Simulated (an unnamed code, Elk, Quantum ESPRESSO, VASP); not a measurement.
**NaI: programs and potentials compared**

```
I Na
1.0
     0.00000    3.23640    3.23640
     3.23640    0.00000    3.23640
     3.23640    3.23640    0.00000
I Na
1 1
Cartesian
  3.2364 3.2364 3.2364
  0.0000 0.0000 0.0000
```

Alike in all runs: task band structure; functional LDA; k mesh 7 × 7 × 7; occupations fermi-dirac, width 0.05 eV; no spin polarisation; no spin-orbit coupling. LDA stands for any of its common fits. Pressure is positive in compression and, in plane waves, holds the error of the finite cutoff. Gaps are the smaller of the mesh's and the band path's.

| program and potentials | plane-wave cutoff (eV) | notes | band gap (eV) | pressure (GPa) |
| --- | --- | --- | --- | --- |
| VASP, LDA PAW files I, Na_pv, 520 eV | 520 | 7 valence electrons an atom on average | 3.35 | -1.62 |
| unnamed code, all-electron LAPW, scalar-relativistic | - | - | 3.33 | -1.63 |
| Quantum ESPRESSO, PseudoDojo 0.4.1 SR LDA standard | 1197 | 8 valence electrons an atom on average | 3.33 | -1.62 |
| Elk, all-electron APW+lo | - | - | 3.33 | - |

The band gap spans 3.33 (Quantum ESPRESSO, PseudoDojo 0.4.1 SR LDA standard) to 3.35 eV (VASP, LDA PAW files I, Na_pv, 520 eV), with all-electron results at 3.33. The pressure spans -1.63 (unnamed code, all-electron LAPW, scalar-relativistic) to -1.62 GPa (Quantum ESPRESSO, PseudoDojo 0.4.1 SR LDA standard), with all-electron results at -1.63. Spin-orbit coupling, left out here, moves the band edges of heavy atoms.

The functional is the same throughout but for its coding, so the spread measures potentials, basis and numerics; runs on potential files found faulty are left out.

Time and hardware:

|  | VASP | unnamed code | Quantum ESPRESSO | Elk |
| --- | --- | --- | --- | --- |
| wall time | - | 6.6 s | - | - |
| run on | 1 core | 1 thread | 1 thread | 4 threads |
| processor | Intel Xeon Platinum 8488C (Sapphire Rapids) | Arm Neoverse V1 | Arm Neoverse V1 | Arm Neoverse V2 |
| launch command | `mpirun -np 1 vasp_std > vasp.out` | `dft run input.yaml --threads 1 --pin off --max-ram 3072MiB --backend cpu --events-out ev --progress --plain --runs-dir out` | `OMP_NUM_THREADS=1 pw.x -in pw.in > pw.out; OMP_NUM_THREADS=1 pw.x -in bands.in > bands.out` | `OMP_NUM_THREADS=4 elk` |

Each time is that of a single run on a shared host, so it is rough. A run may also have computed things that aren't shown. The unnamed code was a development build. Quantum ESPRESSO was version 7.5.
